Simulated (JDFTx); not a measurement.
A run of JDFTx 1.7.0 (patched build) is set up as follows.

SnS.in

```
lattice \
    0.0000000000     6.1702241380     6.1702241380 \
    6.1702241380     0.0000000000     6.1702241380 \
    6.1702241380     6.1702241380     0.0000000000
coords-type Lattice
ion Sn     0.0000000000     0.0000000000     0.0000000000 1
ion S      0.2500000000     0.2500000000     0.2500000000 1

ion-species pseudo/Sn.upf
ion-species pseudo/S.upf
elec-cutoff 36 288
elec-ex-corr gga-PBEsol
kpoint-folding 7 7 7
elec-smearing Fermi 0.0018374661
elec-n-bands 16
electronic-SCF nIterations 100 energyDiffThreshold 1e-09
electronic-minimize nIterations 30 energyDiffThreshold 1e-7
converge-empty-states yes
forces-output-coords Cartesian

dump-name run.$VAR
dump End Ecomponents EigStats BandEigs Kpoints Forces Stress
```

Potentials or basis: PseudoDojo-SR-PBEsol-0.4.1-standard with smoothed tails.

The run is started by

```console
$ jdftx -c 1 -i SnS.in -o SnS.out
```

(1) Predict the pressure.

(2) Predict the band gap on the k mesh.

(3) Predict the Loewdin charges.

Results:

(1) -1.7 GPa.

(2) 0.32 eV, indirect (least direct gap 0.74 eV).

(3) Sn +0.45; S -0.39 e.

Caveat: spin-orbit coupling is left out, which moves the levels of the heavy elements; an odd mesh through Γ misses points on the zone boundary, where band edges often lie.

Cost: the PBEsol single point behind this (2 atoms in its input) took 48 s of wall time on one thread of Intel Xeon 6975P-C (Granite Rapids). The host was shared with other jobs.
